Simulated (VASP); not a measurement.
# Mg3ZnO4 (Pm-3m) in VASP: single point with PBEsol

Aim: the single point of Mg3ZnO4 with PBEsol.

Everything below comes from runs of VASP 6.6.1. Logs are shortened: lines on timing, memory, paths and dates and some standing lists are left out, and cuts for length are marked.

## Step 1: The crystal as given

The structure is cubic, space group Pm-3m (No. 221). Conventional cell: a = 4.280 Å, b = 4.280 Å, c = 4.280 Å, α = 90.00°, β = 90.00°, γ = 90.00°. Mg (site symmetry 4/mmm) has 6 O at 2.14 Å as nearest neighbours. Zn (site symmetry m-3m) is surrounded by 6 O at 2.14 Å. O (site symmetry 4/mmm) has 4 Mg at 2.14 Å and 2 Zn at 2.14 Å as nearest neighbours. O (site symmetry m-3m) is surrounded by 6 Mg at 2.14 Å.

The cell comes from a database or a generator and needn't be the stable form of this composition.

## Step 2: Single point, PBEsol

Contents of INCAR:

```
SYSTEM = Mg3ZnO4
ALGO = Normal
EDIFF = 1E-7
ENCUT = 520
GGA = PS
ISIF = 2
ISMEAR = 0
LASPH = .TRUE.
LCHARG = .FALSE.
LREAL = .FALSE.
LWAVE = .FALSE.
NBANDS = 31
NELM = 100
PREC = Accurate
SIGMA = 0.1
```

Contents of KPOINTS:

```
k-points
0
G
  4 4 4
  0 0 0
```

Contents of POSCAR:

```
Mg3ZnO4
1.0
    4.2800777500      0.0000000000      0.0000000000
    0.0000000000      4.2800777500      0.0000000000
    0.0000000000      0.0000000000      4.2800777500
Mg Zn O
3 1 4
Direct
    0.0000000000      0.5000000000      0.5000000000
    0.5000000000      0.0000000000      0.5000000000
    0.5000000000      0.5000000000      0.0000000000
    0.0000000000      0.0000000000      0.0000000000
    0.5000000000      0.0000000000      0.0000000000
    0.5000000000      0.5000000000      0.5000000000
    0.0000000000      0.0000000000      0.5000000000
    0.0000000000      0.5000000000      0.0000000000
```

Potentials or basis: VASP PAW PBE potentials, release 64 (Mg, Zn, O).

The run is started by

```bash
$ cat potpaw_PBE.64/Mg/POTCAR potpaw_PBE.64/Zn/POTCAR potpaw_PBE.64/O/POTCAR > POTCAR
$ mpirun -np 1 vasp_std > vasp.out
```

OUTCAR:

```text
SYSTEM = Mg3ZnO4
   EDIFF = 1E-7
   ENCUT = 520
   GGA = PS
   ISIF = 2
   ISMEAR = 0
   LASPH = .TRUE.
   LREAL = .FALSE.
   NELM = 100
   PREC = Accurate

 ion  position               nearest neighbor table
   1  0.000  0.500  0.500-   6 2.14   7 2.14   8 2.14   8 2.14   7 2.14   6 2.14   3 3.03   4 3.03
                             2 3.03   2 3.03   4 3.03   3 3.03   4 3.03   2 3.03   3 3.03   4 3.03
   2  0.500  0.000  0.500-   5 2.14   6 2.14   7 2.14   5 2.14   6 2.14   7 2.14   3 3.03   4 3.03
                             1 3.03   1 3.03   3 3.03   3 3.03   3 3.03   1 3.03   4 3.03   4 3.03
   3  0.500  0.500  0.000-   5 2.14   6 2.14   8 2.14   6 2.14   5 2.14   8 2.14   1 3.03   2 3.03
                             1 3.03   2 3.03   4 3.03   2 3.03   2 3.03   1 3.03   4 3.03   4 3.03
   4  0.000  0.000  0.000-   5 2.14   7 2.14   8 2.14   7 2.14   8 2.14   5 2.14   1 3.03   2 3.03
                             1 3.03   1 3.03   3 3.03   2 3.03   1 3.03   2 3.03   3 3.03   3 3.03
   5  0.500  0.000  0.000-   2 2.14   3 2.14   4 2.14   2 2.14   3 2.14   4 2.14
   6  0.500  0.500  0.500-   1 2.14   2 2.14   3 2.14   3 2.14   2 2.14   1 2.14
   7  0.000  0.000  0.500-   1 2.14   2 2.14   4 2.14   4 2.14   1 2.14   2 2.14
   8  0.000  0.500  0.000-   1 2.14   3 2.14   4 2.14   1 2.14   4 2.14   3 2.14

  LATTYP: Found a simple cubic cell.
 ALAT       =     4.2800777500

  Lattice vectors:

 A1 = (   4.2800777500,   0.0000000000,   0.0000000000)
 A2 = (   0.0000000000,   4.2800777500,   0.0000000000)
 A3 = (   0.0000000000,   0.0000000000,   4.2800777500)

Analysis of symmetry for initial positions (statically):
=====================================================================
 Subroutine PRICEL returns:
 Original cell was already a primitive cell.

 Routine SETGRP: Setting up the symmetry group for a
 simple cubic supercell.

 Subroutine GETGRP returns: Found 48 space group operations
 (whereof 48 operations were pure point group operations)
 out of a pool of 48 trial point group operations.

The static configuration has the point symmetry O_h .

Analysis of symmetry for dynamics (positions and initial velocities):
=====================================================================
 Subroutine PRICEL returns:
 Original cell was already a primitive cell.

 Routine SETGRP: Setting up the symmetry group for a
 simple cubic supercell.

 Subroutine GETGRP returns: Found 48 space group operations
 (whereof 48 operations were pure point group operations)
 out of a pool of 48 trial point group operations.

The dynamic configuration has the point symmetry O_h .

 Subroutine INISYM returns: Found 48 space group operations
 (whereof 48 operations are pure point group operations),
 and found     1 'primitive' translations

----------------------------------------------------------------------------------------

                                     Primitive cell

  volume of cell :      78.4070

  direct lattice vectors                    reciprocal lattice vectors
     4.280077750  0.000000000  0.000000000     0.233640616  0.000000000  0.000000000
     0.000000000  4.280077750  0.000000000     0.000000000  0.233640616  0.000000000
     0.000000000  0.000000000  4.280077750     0.000000000  0.000000000  0.233640616

  length of vectors
     4.280077750  4.280077750  4.280077750     0.233640616  0.233640616  0.233640616

  position of ions in fractional coordinates (direct lattice)
     0.000000000  0.500000000  0.500000000
     0.500000000  0.000000000  0.500000000
     0.500000000  0.500000000  0.000000000
     0.000000000  0.000000000  0.000000000
     0.500000000  0.000000000  0.000000000
     0.500000000  0.500000000  0.500000000
     0.000000000  0.000000000  0.500000000
     0.000000000  0.500000000  0.000000000

  ion indices of the primitive-cell ions
   primitive index   ion index
                 1           1
                 2           2
                 3           3
                 4           4
                 5           5
                 6           6
                 7           7
                 8           8

----------------------------------------------------------------------------------------

 KPOINTS: k-points

Automatic generation of k-mesh.
 Grid dimensions read from file:
 generate k-points for:    4    4    4

 Generating k-lattice:

  Cartesian coordinates                     Fractional coordinates (reciprocal lattice)
     0.058410154  0.000000000  0.000000000     0.250000000  0.000000000  0.000000000
     0.000000000  0.058410154  0.000000000     0.000000000  0.250000000  0.000000000
     0.000000000  0.000000000  0.058410154     0.000000000  0.000000000  0.250000000

  Length of vectors
     0.058410154  0.058410154  0.058410154

  Shift w.r.t. Gamma in fractional coordinates (k-lattice)
     0.000000000  0.000000000  0.000000000

 Subroutine IBZKPT returns following result:
 ===========================================

 Found     10 irreducible k-points:

 Following reciprocal coordinates:
            Coordinates               Weight
  0.000000  0.000000  0.000000      1.000000
  0.250000  0.000000  0.000000      6.000000
  0.500000  0.000000  0.000000      3.000000
  0.250000  0.250000  0.000000     12.000000
  0.500000  0.250000  0.000000     12.000000
  0.500000  0.500000  0.000000      3.000000
  0.250000  0.250000  0.250000      8.000000
  0.500000  0.250000  0.250000     12.000000
  0.500000  0.500000  0.250000      6.000000
  0.500000  0.500000  0.500000      1.000000
   k-points           NKPTS =     10   k-points in BZ     NKDIM =     10   number of bands    NBANDS=     31
   number of dos      NEDOS =    301   number of ions     NIONS =      8
   total plane-waves  NPLWV =  32768
   dimension x,y,z NGX =    32 NGY =   32 NGZ =   32
   dimension x,y,z NGXF=    64 NGYF=   64 NGZF=   64
   ions per type =               3   1   4
   NGX,Y,Z   is equivalent  to a cutoff of  12.43, 12.43, 12.43 a.u.
   NGXF,Y,Z  is equivalent  to a cutoff of  24.86, 24.86, 24.86 a.u.
 SYSTEM =  Mg3ZnO4
   PREC   = accura    normal or accurate (medium, high low for compatibility)
   ISTART =      0    job   : 0-new  1-cont  2-samecut
   ICHARG =      2    charge: 1-file 2-atom 10-const
   ISPIN  =      1    spin polarized calculation?
   LNONCOLLINEAR =      F non collinear calculations
   LSORBIT =      F    spin-orbit coupling
   LASPH  =      T    aspherical Exc in radial PAW
   ENCUT  =  520.0 eV  38.22 Ry    6.18 a.u.   7.96  7.96  7.96*2*pi/ulx,y,z
   NELM   =    100;   NELMIN=  2; NELMDL= -5     # of ELM steps
   EDIFF  = 0.1E-06   stopping-criterion for ELM
   LREAL  =      F    real-space projection
   EDIFFG = 0.1E-05   stopping-criterion for IOM
   NSW    =      0    number of steps for IOM
   IBRION =     -1    ionic relax: 0-MD 1-quasi-New 2-CG
   NFREE  =      0    steps in history (QN), initial steepest desc. (CG)
   ISIF   =      2    stress and relaxation
   ISYM   =      2    0-nonsym 1-usesym 2-fastsym
   POTIM  = 0.5000    time-step for ionic-motion
   TEBEG  =    0.0;   TEEND  =   0.0 temperature during run
   PSTRESS=    0.0 pullay stress
   NELECT =      42.0000    total number of electrons
   NUPDOWN=      -1.0000    fix difference up-down
   EMIN   =  10.00;   EMAX   =-10.00  energy-range for DOS
   EFERMI =   0.00;   METHOD = LEGACY
   ISMEAR =     0;   SIGMA  =   0.10  broadening in eV -4-tet -1-fermi 0-gaus
   EFERMI_NEDOS =   21; number of points for ismear=-14 and -15
   IALGO  =     38    algorithm
   IMIX   =      4    mixing-type and parameters
     AMIX     =   0.40;   BMIX     =  1.00
     AMIX_MAG =   1.60;   BMIX_MAG =  1.00
  volume/ion in A,a.u.               =       9.80        66.14
  Fermi-wavevector in a.u.,A,eV,Ry     =   1.329555  2.512494 24.051239  1.767716
  Thomas-Fermi vector in A             =   2.458708
   LORBIT       =      0    0 simple, 1 ext, 2 COOP (PROOUT), +10 PAW based schemes
   GGA     = PS    functional components
   LHFCALC =     F    Hartree Fock is set to
   AEXX    =    0.0000 exact exchange contribution
   IVDW    =     0    specifies the selected vdW correction
   LEPSILON=     F    determine dielectric tensor
   LRPA    =     F    only Hartree local field effects (RPA)
 non-spin polarized calculation
 Gauss-broadening in eV      SIGMA  =   0.10
  energy-cutoff  :      520.00
  volume of cell :       78.41
 maximum number of plane-waves:      2176
 NGX is ok and might be reduce to    32
   NGX = 15   NGY = 15   NGZ = 15

 number of electron      42.0000012 magnetization

 Free energy of the ion-electron system (eV)
  ---------------------------------------------------
  ext. energy  EPLUGINS =         0.00000000
  ---------------------------------------------------
  free energy    TOTEN  =       -47.02308214 eV

  energy without entropy =      -47.02308214  energy(sigma->0) =      -47.02308214

 E-fermi :   3.9387     XC(G=0): -11.4435

 val. band max:        3.3945264013   @ k =   0.5000   0.5000   0.5000
 cond. band min:       5.3980910834   @ k =   0.0000   0.0000   0.0000
 fundamental gap:      2.0035646821
 Fermi energy:         3.9386812425

 k-point     1 :       0.0000    0.0000    0.0000
  band No.  band energies     occupation
      1     -14.6880      2.00000
      2     -13.2635      2.00000
      3     -13.2635      2.00000
      4     -13.1173      2.00000
      5      -1.7172      2.00000
      6      -1.7172      2.00000
[... 23 lines left out ...]
     30      14.6219      0.00000
     31      14.6219      0.00000

 k-point     2 :       0.2500    0.0000    0.0000
  band No.  band energies     occupation
      1     -14.4803      2.00000
      2     -13.4416      2.00000
      3     -13.2407      2.00000
      4     -13.1162      2.00000
      5      -2.1349      2.00000
      6      -1.7629      2.00000
[... 264 lines left out ...]
 k-point    10 :       0.5000    0.5000    0.5000
  band No.  band energies     occupation
      1     -13.4713      2.00000
      2     -13.4713      2.00000
      3     -13.4713      2.00000
      4     -13.3039      2.00000
      5      -3.2451      2.00000
      6      -2.7042      2.00000
[... 23 lines left out ...]
     30      16.7876      0.00000
     31      16.7876      0.00000

------------------------ aborting loop because EDIFF is reached ----------------------------------------

  FORCE on cell =-STRESS in cart. coord.  units (eV):
  Direction    XX          YY          ZZ          XY          YZ          ZX
  --------------------------------------------------------------------------------------
  -------------------------------------------------------------------------------------
  Total       -2.7867157     -2.7867157     -2.7867157      0.0000000     -0.0000000      0.0000000
  in kB      -56.9440394    -56.9440394    -56.9440394      0.0000000     -0.0000000      0.0000000
  external PRESSURE =     -56.9440394 kB  Pullay stress =       0.0000000 kB

 VOLUME and BASIS-vectors are now :
 -----------------------------------------------------------------------------
  energy-cutoff  :      520.00
  volume of cell :       78.41
      direct lattice vectors                 reciprocal lattice vectors
     4.280077750  0.000000000  0.000000000     0.233640616  0.000000000  0.000000000
     0.000000000  4.280077750  0.000000000     0.000000000  0.233640616  0.000000000
     0.000000000  0.000000000  4.280077750     0.000000000  0.000000000  0.233640616

 POSITION                                       TOTAL-FORCE (eV/Angst)
 -----------------------------------------------------------------------------------
      0.00000      2.14004      2.14004         0.000000      0.000000      0.000000
      2.14004      0.00000      2.14004         0.000000      0.000000      0.000000
      2.14004      2.14004      0.00000         0.000000      0.000000      0.000000
      0.00000      0.00000      0.00000         0.000000      0.000000      0.000000
      2.14004      0.00000      0.00000         0.000000      0.000000      0.000000
      2.14004      2.14004      2.14004         0.000000      0.000000      0.000000
      0.00000      0.00000      2.14004         0.000000      0.000000      0.000000
      0.00000      2.14004      0.00000         0.000000      0.000000      0.000000
 -----------------------------------------------------------------------------------
    total drift:                                0.000000      0.000000     -0.000000

  FREE ENERGIE OF THE ION-ELECTRON SYSTEM (eV)
  ---------------------------------------------------
  free  energy   TOTEN  =       -47.0230821386 eV

  energy  without entropy=      -47.0230821386  energy(sigma->0) =      -47.02308214
```

Wall time 47 s (1 thread of AMD EPYC 7R43 (Zen 3), shared host); peak memory 0.15 GiB.

What came out:

```
Free energy            : -47.0231 eV
Pressure               : -5.7 GPa
Band gap on the k mesh : 2.00 eV, indirect (least direct gap 3.04 eV)
```

Levels at points of the mesh, in eV from the valence-band top:
| k point | band 17 | band 18 | band 19 | band 20 | band 21 | band 22 | band 23 | band 24 | band 25 | band 26 |
| --- | --- | --- | --- | --- | --- | --- | --- | --- | --- | --- |
| (0.00, 0.00, 0.00) | -2.31 | -2.31 | -1.04 | -1.04 | -1.04 | 2.00 | 5.73 | 8.47 | 8.47 | 8.62 |
| (0.50, 0.00, 0.00) | -2.26 | -1.86 | -1.86 | -1.54 | -1.54 | 5.29 | 6.48 | 8.96 | 9.93 | 9.93 |
| (0.50, 0.50, 0.00) | -2.43 | -1.63 | -1.60 | -1.60 | 0.00 | 7.04 | 7.51 | 7.51 | 8.03 | 9.83 |
| (0.50, 0.50, 0.50) | -1.40 | -1.40 | -1.40 | 0.00 | 0.00 | 6.00 | 6.00 | 6.00 | 6.54 | 9.03 |

Caveat: the PAW data sets were made with another functional, which shifts forces and pressure a little. A k mesh can miss the band edges.
